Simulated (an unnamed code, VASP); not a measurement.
**Two plane-wave programs on InAs**

```
In As
1.0
     4.36814    0.00000    0.00000
    -2.18407    3.78292    0.00000
     0.00000    0.00000    7.18207
In As
2 2
Direct
  0.33333 0.66667 0.00059
  0.66667 0.33333 0.50059
  0.33333 0.66667 0.37491
  0.66667 0.33333 0.87491
```

Change from the starting cell: volume scaled by 1.04.

Alike in both runs: task single point; functional PBE; k mesh 7 × 7 × 4; occupations fermi-dirac, width 0.05 eV; no spin polarisation.

```csv
,VASP,unnamed code
version,VASP 6.6.1,unnamed code
potentials or method,"VASP PAW PBE potentials, release 64 (In_d, As)",unnamed-code PAW
plane-wave cutoff (eV),520,420
valence electrons in the cell,36,56
```

|  | VASP | unnamed code | unnamed code less VASP |
| --- | --- | --- | --- |
| gap on the k mesh at the Fermi level (eV) | none | none | - |
| pressure (GPa) | -0.1 | -0.1 | -0.04 |
| largest component of the traceless stress (GPa) | 0.05 | 0.05 | -0.001 |

A gap of «none» marks a metal or a gap that the smearing closes. The two sets of potentials don't hold the same shells in valence.

Run times:

- unnamed code: 8 s of wall time on 1 thread of an Intel Xeon at 2.3 GHz, started by `dft run input.yaml --threads 1 --pin off --max-ram 3584MiB --backend cpu --events-out ev --progress --plain --runs-dir out`.

Each run was timed once on a shared host, so it is rough. A time includes anything else that the run computed. The unnamed code was a development build. These times show the scale of the cost.
